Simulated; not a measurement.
## Notes on Co3Mo

```
Mo Co
1.0
     5.08791    0.00000    0.00000
    -2.54395    4.40626    0.00000
     0.00000    0.00000    4.08314
Mo Co
2 6
Direct
  0.33330 0.66670 0.25000
  0.66660 0.33330 0.75000
  0.83730 0.67460 0.25000
  0.16270 0.83730 0.75000
  0.32540 0.16270 0.25000
  0.16270 0.32540 0.75000
  0.83730 0.16270 0.25000
  0.67460 0.83730 0.75000
```

Level: PBE, no spin polarisation; 420 eV; 8×8×8 Γ-centred mesh; fermi-dirac occupations (width 0.1 eV); the program, fixed geometry.

Task: Is the cell too large or too small?

Result: The pressure is 1.2 GPa (compression positive), so with the atoms held at these fractions the cell would first expand.

Task: Which atom feels the largest force, and which way?

Result: The largest is on Co5 (and as large on other atoms): 0.12 eV/Å, components (-0.10, -0.06, 0.00). It makes 30° with the line to a nearest neighbour, Co7 at 2.48 Å, pointing towards it.

Task: Describe some of the short contacts.

Result: Co–Co at 2.48 Å: least valence density 0.35 e/Å³ and ELF 0.31 there. Mo–Co at 2.54 Å: least valence density 0.41 e/Å³ and ELF 0.31 there. Both are smooth PAW fields, read partly inside the augmentation spheres.

Task: Is it stable against the elements?

Result: -0.06 eV an atom against the elements' usual phases (free molecules for gases, crystals otherwise, with no correction for O₂ or N₂), so it is bound against them; other compounds may still compete. Relaxing would lower it.

Task: What happens at the Fermi level?

Result: It is a metal, with about 8.4 states/eV a cell as the mean within 0.25 eV of the Fermi level, mostly Co d (91 %).

Origin: a database entry at a rescaled volume. Caveats: no spin polarisation, so a magnetic state may lie lower.

Cost: the run behind this (8 atoms in its input) took 66 s (wall time) on one thread (processor not recorded). The program was a development build.
